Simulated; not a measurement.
## CdSe (Cadmoselite): the effect of functional

The system is CdSe (Cadmoselite).

```
CELL_PARAMETERS angstrom
4.32848 0.00000 0.00000
-2.16424 3.74857 0.00000
0.00000 0.00000 7.06649
ATOMIC_POSITIONS crystal
Cd 0.66667 0.33333 0.50000
Cd 0.33333 0.66667 0.00000
Se 0.66667 0.33333 0.88500
Se 0.33333 0.66667 0.38500
```

The cell isn't the ideal one: volume scaled by 1.02.

Alike in all runs:

```yaml
Program: an electronic-structure code
Task: single point
Potentials_or_basis: all-electron LAPW, scalar-relativistic
Cutoff: 253 eV (chosen from the basis error)
Basis_error_allowed: 0.002 eV/atom
k_mesh: 7 × 7 × 4
Occupations: fermi-dirac, width 0.05 eV
Spin: no spin polarisation
```

Question: One run gave: gap on the mesh 0.54 eV; pressure -0.8 GPa; largest force 0.25 eV/Å. Which functional did it use?
A. LDA
B. r2SCAN
C. PBEsol

Answer: C.

```tsv
functional	gap on the mesh (eV)	pressure (GPa)	largest force (eV/Å)
LDA	0.39	-2.7	0.23
PBEsol	0.54	-0.8	0.25
r2SCAN	1.16	0.5	0.26
```

Wall time of the runs with 4 atoms in the input: PBEsol single point, 32 s; LDA single point, 38 s; r2SCAN single point, 42 s. They ran on 2 threads of AMD EPYC 7R43 (Zen 3). Each time covers all that its run computed. The hosts were shared with other jobs. The program was a development build.
